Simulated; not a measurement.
The system is WS2 (Tungstenite).

```
W S
1.0
     3.18000    0.00000    0.00000
    -1.59000    2.75396    0.00000
     0.00000    0.00000   12.50000
W S
2 4
Direct
  0.66667 0.33333 0.75000
  0.33333 0.66667 0.25000
  0.66667 0.33333 0.37500
  0.33333 0.66667 0.87500
  0.66667 0.33333 0.12500
  0.33333 0.66667 0.62500
```

| Quantity | Value |
| --- | --- |
| Program | unnamed code |
| Task | relaxation of cell and atoms |
| Functional | PBE |
| Potentials or basis | JTH PAW |
| Cutoff | 1290 eV (not typed: the program's choice for these potentials) |
| k mesh | 10 × 10 × 3 |
| Occupations | fermi-dirac, width 0.05 eV |
| Spin | no spin polarisation |

At the start: volume 18.24 Å³/atom.

Q: How do energy, volume and symmetry change on relaxing?

A: It ends after 10 steps and the volume is 21.74 Å³/atom (+19.2 %); space group P6_3/mmc (No. 194, to 0.05 Å).

Step by step:
```
step  energy change (eV)  largest force (eV/Å)  volume (Å³)
   1              0.0000                0.1445       109.47
   2             -0.0493                0.1114       116.91
   3             -0.0708                0.0280       119.08
   4             -0.0764                0.0185       121.64
   5             -0.0789                0.0082       123.55
   6             -0.0812                0.0544       127.50
   7             -0.0817                0.0206       129.49
   8             -0.0818                0.0068       130.38
   9             -0.0818                0.0019       130.45
  10             -0.0838                0.0020       130.45
```

Final structure:
```cif
data_structure
_symmetry_space_group_name_H-M 'P 1'
_symmetry_Int_Tables_number 1
_cell_length_a 3.1891
_cell_length_b 3.1891
_cell_length_c 14.8108
_cell_angle_alpha 90.000
_cell_angle_beta 90.000
_cell_angle_gamma 120.000
_cell_volume 130.45
loop_
_atom_site_label
_atom_site_type_symbol
_atom_site_fract_x
_atom_site_fract_y
_atom_site_fract_z
_atom_site_occupancy
W1 W 0.66667 0.33333 0.75000 1
W2 W 0.33333 0.66667 0.25000 1
S1 S 0.66667 0.33333 0.35610 1
S2 S 0.33333 0.66667 0.85610 1
S3 S 0.66667 0.33333 0.14390 1
S4 S 0.33333 0.66667 0.64390 1
```

Caveat: the volume moved by over 15 %; the plane-wave basis is chosen anew once the cell has moved, so the energies of steps on either side of that aren't comparable; this functional lacks dispersion, which binds the layers, so the pressure and a relaxed spacing across them are unreliable, and here the layers came unbound.

Time and hardware: the PBE cell relaxation behind this (6 atoms in its input) took 2.5 min on 2 threads of Arm Neoverse V2, with a peak memory of 0.98 GiB. Command: `dft run input.yaml --threads 2 --pin off --max-ram 5632MiB --backend cpu --events-out ev --progress --plain --runs-dir out`. The host was shared, and the program was a development build.
